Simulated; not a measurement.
## ZrC: the effect of functional

The system is ZrC.

```xyz
2
Lattice="0.0000 2.3330 2.3330 2.3330 0.0000 2.3330 2.3330 2.3330 0.0000" Properties=species:S:1:pos:R:3 pbc="T T T"
Zr    2.3330    2.3330    2.3330
C     0.0000    0.0000    0.0000
```

The cell isn't the ideal one: volume scaled by 0.96.

Alike in all runs:

```yaml
Program: an electronic-structure code
Task: single point
Potentials_or_basis: all-electron LAPW, scalar-relativistic
Basis_error_allowed: 0.001 eV/atom
k_mesh: 10 × 10 × 10
Occupations: fermi-dirac, width 0.05 eV
Spin: no spin polarisation
```

```csv
functional,cutoff,pressure (GPa)
LDA,260 eV (chosen from the basis error),?
PBEsol,261 eV (chosen from the basis error),0.5
r2SCAN,261 eV (chosen from the basis error),7.1
```

Q: What does the run with functional LDA give?

A: Pressure -3.7 GPa.

Time and hardware: 3 timed runs behind this (inputs of 2 atoms) needed 11 to 16 s of wall time each, on one thread of AMD EPYC 7R43 (Zen 3). The hosts were shared with other jobs. The program was a development build.
